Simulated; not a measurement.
# ScPO4: from the start to rest, part 2 of 2

The start is ScPO4, a database entry, slightly rescaled. Where does it settle when we relax cell and atoms, and what is it like there?

DFT, LDA, no spin polarisation, plane waves, PAW. Relaxing cell and atoms. Earlier steps stand in the parts before.

### 4 States by energy

Counts of states in windows (eV from the Fermi level; tetrahedra), total and projected:

```csv
from,to,total,O s,O p,Sc d
-11.0,-10.0,1.88,0.33,1.10,0.10
-10.0,-9.0,2.12,0.48,1.23,0.08
-9.0,-8.0,4.46,0.34,3.06,0.27
-8.0,-7.0,6.68,0.54,4.67,0.36
-7.0,-6.0,3.84,0.10,3.14,0.27
-6.0,-5.0,7.39,0.10,6.40,0.47
-5.0,-4.0,7.59,0.06,6.77,0.46
-4.0,-3.0,9.39,0.03,8.62,0.45
-3.0,-2.0,4.64,0.01,4.49,0.09
-2.0,-1.0,0.00,0.00,0.00,0.00
-1.0,0.0,0.00,0.00,0.00,0.00
0.0,1.0,0.00,0.00,0.00,0.00
1.0,2.0,0.00,0.00,0.00,0.00
2.0,3.0,3.82,0.03,0.27,3.31
3.0,4.0,9.66,0.55,0.72,7.83
4.0,5.0,6.56,0.35,0.82,4.94
5.0,6.0,0.41,0.09,0.05,0.04
```

On the mesh the valence top lies at -2.33 eV and the conduction bottom at 2.47 eV on this scale.

### 5 Atomic charges

By element, from the tables in the log (a charge is positive for electrons lost): Löwdin charges also hold the electrons that the projection spills.

```csv
element,atoms,Bader charge (e),Bader volume (Å³),Löwdin charge (e)
Sc,2,+2.09,8.0,+1.19
P,2,+3.75,3.0,+2.14
O,8,-1.46,12.4,-0.72
```

Löwdin charges rest on a small set of atomic orbitals that misses 1.1 % of the electrons, so they need not add up to the cell's charge and can differ from Bader's even in sign.

### 6 Fields in real space

Maps in the plane spanned by a and b at height 0.750 along c (axes of the input's cell), one cell: a runs left to right (16 points from zero), b bottom to top (16 points), 116° apart. Near the nuclei they are pseudo-fields.

Valence density. Values in e/Å³, 16 rows by 16 columns:
```
0.08 0.06 0.04 0.03 0.04 0.10 0.25 0.48 0.55 0.38 0.24 0.27 0.48 0.53 0.28 0.12
0.06 0.04 0.03 0.03 0.07 0.20 0.47 0.75 0.66 0.39 0.25 0.24 0.24 0.17 0.11 0.07
0.04 0.03 0.03 0.06 0.13 0.33 0.69 0.88 0.66 0.44 0.39 0.38 0.28 0.15 0.08 0.05
0.03 0.04 0.07 0.13 0.26 0.54 0.79 0.76 0.69 0.66 0.66 0.55 0.30 0.13 0.06 0.04
0.05 0.10 0.20 0.33 0.54 0.58 0.29 0.31 0.76 0.88 0.75 0.48 0.21 0.08 0.04 0.03
0.11 0.25 0.47 0.69 0.79 0.29 0.04 0.29 0.79 0.69 0.47 0.25 0.11 0.05 0.03 0.05
0.21 0.48 0.75 0.88 0.76 0.31 0.29 0.58 0.54 0.33 0.20 0.10 0.05 0.03 0.04 0.08
0.30 0.55 0.66 0.66 0.69 0.76 0.79 0.54 0.26 0.13 0.07 0.04 0.03 0.04 0.06 0.13
0.28 0.38 0.39 0.44 0.66 0.88 0.69 0.33 0.13 0.06 0.03 0.03 0.04 0.05 0.08 0.15
0.24 0.24 0.25 0.39 0.66 0.75 0.47 0.20 0.07 0.03 0.03 0.04 0.06 0.07 0.11 0.17
0.48 0.27 0.24 0.38 0.55 0.48 0.25 0.10 0.04 0.03 0.04 0.06 0.08 0.12 0.28 0.53
1.76 0.48 0.24 0.28 0.30 0.21 0.11 0.05 0.03 0.04 0.06 0.08 0.14 0.62 2.15 3.00
3.00 0.53 0.17 0.15 0.13 0.08 0.05 0.03 0.04 0.05 0.07 0.12 0.62 3.44 6.46 6.28
2.15 0.28 0.11 0.08 0.06 0.04 0.03 0.04 0.06 0.08 0.11 0.28 2.15 6.46 7.28 6.46
0.62 0.12 0.07 0.05 0.04 0.03 0.05 0.08 0.13 0.15 0.17 0.53 3.00 6.28 6.46 3.44
0.14 0.08 0.06 0.04 0.03 0.05 0.11 0.21 0.30 0.28 0.24 0.48 1.76 3.00 2.15 0.62
```

ELF. Ten even steps from '0' (0.00) to '9' (0.76):
```
0000027986102310
0000048973111000
0000148952365200
0001257535787200
0244520059996100
3788700078873000
6999500254420001
7875357521000002
5632598410000002
1113798400000000
2016897200000013
9215763000000599
9302210000005966
9100000000019606
5000000122039669
0000003675129995
```

Atoms within 0.2 Å of the plane, in fractions of a and b: Sc at (0.88, 0.12), P at (0.38, 0.62).

Along short contacts, where the density is least:

```csv
contact,length (Å),minimum at (fraction),density (e/Å³),ELF
P3–O5,1.534,none clear,–,–
Sc1–O5,2.119,0.50,0.450,0.13
```

### 7 Outcome

The summary covers parts 1 to 2.

```
                                      quantity                                                                         value
                                         moves                                                                             5
                                 energy gained                                                                 32.1 meV/atom
                                  largest move                                                                    0.02 Å (O)
          space group (0.01 Å), before / after                                                           I4_1/amd / I4_1/amd
                                          cell  a = 5.420 Å, b = 5.420 Å, c = 5.420 Å, α = 106.26°, β = 106.26°, γ = 116.10°
                                        volume                                                        10.11 Å³/atom (-6.8 %)
                           pressure at the end                                                                     -0.02 GPa
formation energy (elements from separate runs)                                                                 -3.29 eV/atom
                                    gap (mesh)                                                             4.80 eV, indirect
                              least direct gap                                                                       5.10 eV
                                 Bader charges                                                  Sc +2.09, P +3.75, O -1.46 e
```

In words: The volume shrank by 6.8 %, and the largest move of an atom is 0.02 Å apart from the change of the cell; the energy fell by 32.1 meV per atom. With 16 symmetry operations imposed, the end may be a saddle point towards distortions that break them. There is a gap of 4.80 eV, with the least direct gap at 5.10 eV; within 0.7 eV of the edges the states project mainly on O p (97 %) below and Sc d (86 %) above. Gaps from semilocal functionals tend to lie below the measured ones. P loses most charge (+3.75 e on average) and O gains most (-1.46 e). Against the elements' reference phases (Sc hcp, P black phosphorus, O2 molecule; separate runs with the same functional) the formation energy is -3.29 eV per atom, a bound cell by that test.

A measured lattice constant c of ScPO4 is 5.789 Å (300 K; powder; “Bright UV-C Phosphors with Excellent Thermal Stability—Y1−xScxPO4 Solid Solutions”, 2022, pmc:9571669); the calculated 5.736 Å misses it by -0.9 %. The calculation has no thermal expansion or zero-point motion, which count for tenths of a per cent.

Timing: the run behind this (12 atoms in its input) took 69 s of wall time on 2 threads of Arm Neoverse V2. Command: `dft run input.yaml --threads 2 --pin off --max-ram 3584MiB --backend cpu --events-out ev --progress --plain --runs-dir out`. The host was shared, and the program was a development build.
